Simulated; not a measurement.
# WSeS: further runs

The runs below take WSeS through band structure, Born charges and dielectric tensor, with LDA, r2SCAN, PBEsol.

Everything below comes from runs of the program. Logs are shortened: lines on timing, memory, paths and dates and some standing lists are left out, and cuts for length are marked.

## Step 1: The structure

The cell holds a slab with vacuum, 6 atoms: a = 3.248 Å, b = 3.248 Å, c = 22.773 Å, α = 90.00°, β = 90.00°, γ = 120.00°.

## Step 2: Band structure, LDA

input.yaml

```yaml
crystal:
  lattice:
    - [3.2478306547, 0.0, 0.0]
    - [-1.6239153274, 2.8127038542, 0.0]
    - [0.0, 0.0, 22.77338267]
  atoms:
    - { symbol: W, position: [0.3333333333, 0.6666666667, 0.4513228] }
    - { symbol: W, position: [0.0, 0.0, 0.15054715] }
    - { symbol: Se, position: [0.0, 0.0, 0.37720394] }
    - { symbol: Se, position: [0.0, 0.0, 0.52538137] }
    - { symbol: S, position: [0.3333333333, 0.6666666667, 0.21810246] }
    - { symbol: S, position: [0.3333333333, 0.6666666667, 0.08304627] }
hamiltonian:
  xc: lda
  pseudopotentials: { kind: paw }
kpoints:
  mp_grid: { grid: [9, 9, 2] }
  band_path:
    path:
      - [[0.0, 0.0, 0.0], [0.5, 0.0, 0.0], [0.3333333333, 0.3333333333, 0.0], [0.0, 0.0, 0.0], [0.0, 0.0, 0.5], [0.5, 0.0, 0.5], [0.3333333333, 0.3333333333, 0.5], [0.0, 0.0, 0.5]]
      - [[0.5, 0.0, 0.5], [0.5, 0.0, 0.0]]
      - [[0.3333333333, 0.3333333333, 0.0], [0.3333333333, 0.3333333333, 0.5]]
    npoints: 14
scf:
  occupations: { method: fermi_dirac, width: 0.05 }
  n_extra_bands: 15
output:
  forces: true
  stress: true
  eigenvalues: true
  fatbands: true
```

Potentials or basis: built-in PAW.

Launch:

```console
$ dft run input.yaml --threads 2 --pin off --max-ram 5632MiB --backend cpu --events-out ev --progress --plain --runs-dir out
```

Log:

```text
Warning: RAYON_NUM_THREADS=2 ignored (pool sized by the plan → 2); use --threads N
scf.n_extra_bands = 15 over 36 filled bands (N_el = 72.0): the run solves 51 bands
Engine: dft, x86_64-unknown-linux-gnu
Pseudopotentials: kind: paw
Pseudopotential: W, paw, valence charge 14, recommended cutoff 420 eV (normal), W.paw
Pseudopotential: Se, paw, valence charge 16, recommended cutoff 420 eV (normal), Se.paw
Pseudopotential: S, paw, valence charge 6, recommended cutoff 420 eV (normal), S.paw
Functional definition: SPW92
  exchange = slater_x
  correlation = pw_c
Crystal: 6 atoms, lattice volume = 208.039 Å³
Basis set: ecut = 420 eV, 4157 PW (Γ)
Bands: 51, of which v1, the nominal top of the filled ones, is band 36 counted from 1 (35 counted from 0)
Symmetry: 6 space group operations
Space group: P3m1 (ITA 156), of the structure as read, at distance tolerance 5.9e-5 Å
k-points: 24 of 162 (time reversal used)
Non-local potential: W, projectors of the file, l = 0: 3, l = 1: 2, l = 2: 2, l = 3: 1
Non-local potential: Se, projectors of the file, l = 0: 2, l = 1: 2, l = 2: 3, l = 3: 1
Non-local potential: S, projectors of the file, l = 0: 2, l = 1: 2, l = 2: 2
PAW form: soft (Blöchl's): semilocal exchange-correlation on the pseudo side does not see the compensation charge
PAW frozen core: W, regenerated for the run's functional, and the local potential with it (the file was generated under x = pbe(κ = 0.804, μ = 0.2195149727645171), c = pbe(β = 0.06672455060314922))
PAW frozen core: Se, regenerated for the run's functional, and the local potential with it (the file was generated under x = pbe(κ = 0.804, μ = 0.2195149727645171), c = pbe(β = 0.06672455060314922))
PAW frozen core: S, regenerated for the run's functional, and the local potential with it (the file was generated under x = pbe(κ = 0.804, μ = 0.2195149727645171), c = pbe(β = 0.06672455060314922))
PAW one-centre angular grid: W, 590 points (default); XC on 64 Gauss nodes
PAW one-centre angular grid: Se, 590 points (default); XC on 64 Gauss nodes
PAW one-centre angular grid: S, 110 points (default); XC on 64 Gauss nodes
Initial density: superposition of atomic densities (neutral atoms: chi_scale 0, normalization atom), corrected by the library's trained network
Initial wavefunctions: pseudopotential atomic-orbital guess
Functional: x = slater, c = lda
SCF iter   1: F=—  HF=-32769.581513 eV  |F-HF|=—  |Δ(HF+E_count)|=         —  Δρ=6.67e-3  dr2=1.69e-1  ethr=1.77e-3  ⟨swp⟩=8.3  Hψ=5739  notcnv=0  defer=56
preconditioner: auto → Resta (q_TF=auto, 2.286 Å⁻¹)  ε∞=3.2  [insulator: Δε(μ)=0.778 eV  Ē_g=10.383 eV  σ=0.050 eV  W_gap=1.00  n_scr=34 (ndim 8)  ℏωp=15.4 eV  f_vac=0.434  D(μ)=0.00/eV (n_scr^D=0)  ε∞_Penn≈3.2  vacuum switching on, ρ_ref=7.8e-3 e/Å³]
SCF iter   2: F=—  HF=-32769.566900 eV  |F-HF|=—  |Δ(HF+E_count)|=   1.46e-2  Δρ=3.62e-3  dr2=4.80e-2  ethr=2.35e-4  ⟨swp⟩=3.0  Hψ=2089  notcnv=0  defer=156
SCF iter   3: F=—  HF=-32769.561173 eV  |F-HF|=—  |Δ(HF+E_count)|=   5.73e-3  Δρ=1.95e-3  dr2=4.24e-3  ethr=6.67e-5  ⟨swp⟩=2.0  Hψ=1509  notcnv=0  defer=156
SCF iter   4: F=—  HF=-32769.562253 eV  |F-HF|=—  |Δ(HF+E_count)|=   1.08e-3  Δρ=7.84e-4  dr2=6.22e-3  ethr=5.89e-6  ⟨swp⟩=2.2  Hψ=1558  notcnv=0  defer=156
SCF iter   5: F=—  HF=-32769.561735 eV  |F-HF|=—  |Δ(HF+E_count)|=   5.19e-4  Δρ=1.58e-4  dr2=9.37e-5  ethr=5.89e-6  ⟨swp⟩=2.0  Hψ=1198  notcnv=0  defer=156
SCF iter   6: F=—  HF=-32769.561651 eV  |F-HF|=—  |Δ(HF+E_count)|=   8.39e-5  Δρ=1.11e-4  dr2=8.80e-5  ethr=1.30e-7  ⟨swp⟩=2.3  Hψ=1768  notcnv=0  defer=156
SCF iter   7: F=—  HF=-32769.561642 eV  |F-HF|=—  |Δ(HF+E_count)|=   8.86e-6  Δρ=3.13e-5  dr2=3.42e-6  ethr=1.22e-7  ⟨swp⟩=2.0  Hψ=1289  notcnv=0  defer=156
SCF iter   8: F=—  HF=-32769.561641 eV  |F-HF|=—  |Δ(HF+E_count)|=   6.06e-7  Δρ=1.20e-5  dr2=3.92e-7  ethr=4.75e-9  ⟨swp⟩=2.0  Hψ=1449  notcnv=0  defer=156
SCF iter   9: F=—  HF=-32769.561641 eV  |F-HF|=—  |Δ(HF+E_count)|=   7.50e-8  Δρ=3.43e-6  dr2=1.06e-7  ethr=1.39e-10  ⟨swp⟩=16.9  Hψ=6667  notcnv=0
SCF iter  10: F=-32769.561641 eV  HF=-32769.561641 eV  |F-HF|=2.72e-8  |Δ(HF+E_count)|=   9.39e-9  Δρ=1.91e-6  dr2=3.39e-8  ethr=1.39e-10  ⟨swp⟩=5.6  Hψ=3912  notcnv=0
SCF 1 converged in 10 iterations: F = -32769.561641 eV  dr2 = 3.39e-8
NSCF: frozen V_eff on 129 k-points
SCF converged after 10 iterations
Free energy (F): -32769.561641 eV
Harris-Foulkes:  -32769.561641 eV  (|F-HF|=2.72e-8)
Internal energy: -32769.561625 eV  (E = F + TS)
E sigma→0 (E₀):  -32769.561633 eV
Entropy (-TS):   -0.000016 eV (-0.003 meV/atom)
Fermi energy:    4.525903 eV
--- Per-component energies (eV) ---
  E_band       = -1617.647646
  E_kinetic    = 1356.253846
  E_local      = -51084.165681  (includes V_loc(G=0)·N_el)
  E_nonlocal   = -1105.834717
  E_hartree    = 24956.705229
  E_xc         = -930.873975
  E_vxc        = -851.768779  (∫ρ·V_xc dr)
  E_paw        = -21411.272800  (= ΣΔE_a)
  E_vpaw       = 154.484547  (= ΣTr[D̂ρ^β])
  E_aug_tail   = -0.001382  (compensation charges beyond the density's cutoff)
  E_ewald      = 15444.320429
  E_core_change = 5.307425  (= ΣΔE_core)
  E_smearing   = -0.000016  (= −TS)
  E_closure    = -0.000000  (closes the sum)
  Σ components = -32769.561641   (vs F -32769.561641, Δ=0.00e0)
--- Forces (eV/Å), atoms counted from 1 ---
  atom   1  W      0.00000000     0.00000000    -0.01538538
  atom   2  W      0.00000000    -0.00000000     0.01347177
  atom   3  Se    -0.00000000    -0.00000000     0.32004957
  atom   4  Se    -0.00000000     0.00000000    -0.39161883
  atom   5  S      0.00000000     0.00000000    -0.32339639
  atom   6  S      0.00000000     0.00000000     0.39785038
  max |Σ_I F_I| component: 9.71e-4 eV/Å
--- Stress (GPa, compression-positive) ---
       -3.544062      -0.000000       0.000000
       -0.000000      -3.544062       0.000000
       -0.000000       0.000000      -2.238855
  P = ⅓ Tr σ = -3.1090 GPa (-31.090 kbar)
--- Band table (eV; the first three rows and the last of 24) ---
  k-point 0: bands = ["-70.5357", "-69.7427", "-43.5251", "-43.5251", "-43.5206", "-43.5206", "-43.4967", "-43.4967", "-43.4907", "-43.4907", "-43.4851", "-43.4785", "-34.7635", "-34.6695", "-34.6695", "-34.0474", "-33.8633", "-33.8633", "-11.0872", "-10.8157", "-9.5748", "-9.3683", "-2.7030", "-2.1828", "0.4336", "0.4336", "1.3323", "1.6602", "1.6602", "1.8789", "1.8789", "2.0657", "3.0435", "3.0435", "3.4809", "3.9040", "6.1833", "6.1833", "6.4494", "6.4494", "7.2400", "7.2400", "7.3911", "7.3911", "8.2254", "8.7244", "9.1668", "9.6205", "10.7063", "11.5229", "11.7487"]
  k-point 1: bands = ["-70.5357", "-69.7427", "-43.5251", "-43.5251", "-43.5206", "-43.5206", "-43.4967", "-43.4967", "-43.4907", "-43.4907", "-43.4851", "-43.4785", "-34.7635", "-34.6694", "-34.6694", "-34.0474", "-33.8633", "-33.8633", "-11.0872", "-10.8157", "-9.5748", "-9.3683", "-2.7030", "-2.1828", "0.4336", "0.4336", "1.3323", "1.6602", "1.6602", "1.8789", "1.8789", "2.0657", "3.0435", "3.0435", "3.4809", "3.9040", "6.1833", "6.1833", "6.4494", "6.4494", "7.2400", "7.2400", "7.3911", "7.3911", "8.2295", "8.7045", "9.1938", "9.6161", "10.6889", "11.5157", "11.7445"]
  k-point 2: bands = ["-70.5342", "-69.7412", "-43.5251", "-43.5245", "-43.5206", "-43.5200", "-43.4969", "-43.4968", "-43.4910", "-43.4908", "-43.4848", "-43.4782", "-34.7577", "-34.7020", "-34.6771", "-34.0408", "-33.8954", "-33.8707", "-10.8995", "-10.6219", "-9.4756", "-9.3051", "-2.4820", "-1.9357", "-0.0282", "0.6188", "0.7676", "1.3279", "1.3814", "1.4253", "2.0700", "2.1963", "2.7294", "3.0162", "3.4275", "3.7270", "6.0489", "6.0967", "6.2775", "6.5341", "6.6725", "6.8690", "7.1500", "7.5464", "8.9594", "9.1941", "9.5381", "10.2730", "10.9954", "11.8372", "12.4742"]
  k-point 23: bands = ["-70.5215", "-69.7286", "-43.5227", "-43.5219", "-43.5180", "-43.5173", "-43.4985", "-43.4979", "-43.4925", "-43.4920", "-43.4824", "-43.4756", "-34.8743", "-34.8446", "-34.7076", "-34.0646", "-34.0358", "-33.9840", "-8.8620", "-8.6198", "-8.3640", "-8.3230", "-2.1482", "-1.7771", "-1.3773", "-1.2232", "-0.9095", "-0.3653", "-0.3064", "0.3118", "0.4785", "0.7467", "1.3377", "1.7043", "3.3907", "4.1287", "4.9223", "5.9219", "6.6854", "7.0290", "7.3341", "7.7144", "8.6017", "9.2043", "9.9025", "10.1126", "10.1814", "10.9272", "12.5987", "12.6941", "13.9969"]
```

Wall time 77 s (2 threads of AMD EPYC 7R43 (Zen 3), shared host); peak memory 0.94 GiB.

Results:

* Free energy: -32769.5616 eV
* Largest force: 0.398 eV/Å
* Band gap on the k mesh: 0.79 eV, direct
* Band gap along the path: 0.79 eV, direct

Forces on the atoms (eV/Å):
```
W    0.000  0.000 -0.015
W    0.000  0.000  0.013
Se   0.000  0.000  0.320
Se   0.000  0.000 -0.392
S    0.000  0.000 -0.323
S    0.000  0.000  0.398
```

Levels at the corners of the path, in eV from the valence-band top:
```tsv
point	band 32	band 33	band 34	band 35	band 36	band 37	band 38	band 39	band 40	band 41
Γ	-2.06	-1.09	-1.09	-0.65	-0.22	2.05	2.05	2.32	2.32	3.11
M	-2.26	-2.09	-1.51	-1.01	-0.74	1.84	2.31	2.60	2.85	3.21
K	-3.38	-2.79	-2.42	-0.74	0.00	0.79	1.79	2.56	2.90	3.21
Γ	-2.06	-1.09	-1.09	-0.65	-0.22	2.05	2.05	2.32	2.32	3.11
A	-2.06	-1.09	-1.09	-0.65	-0.22	2.05	2.05	2.32	2.32	3.11
L	-2.26	-2.09	-1.51	-1.01	-0.74	1.84	2.31	2.60	2.85	3.21
H	-3.38	-2.79	-2.42	-0.74	0.00	0.79	1.79	2.56	2.90	3.21
A	-2.06	-1.09	-1.09	-0.65	-0.22	2.05	2.05	2.32	2.32	3.11
L	-2.26	-2.09	-1.51	-1.01	-0.74	1.84	2.31	2.60	2.85	3.21
M	-2.26	-2.09	-1.51	-1.01	-0.74	1.84	2.31	2.60	2.85	3.21
K	-3.38	-2.79	-2.42	-0.74	0.00	0.79	1.79	2.56	2.90	3.21
H	-3.38	-2.79	-2.42	-0.74	0.00	0.79	1.79	2.56	2.90	3.21
```

Caveat: spin-orbit coupling is left out, which moves the levels of the heavy elements; the PAW data sets come from PBE, with cores solved anew for the run's functional, which leaves a small shift of forces and pressure.

[end of part 1 of 3]
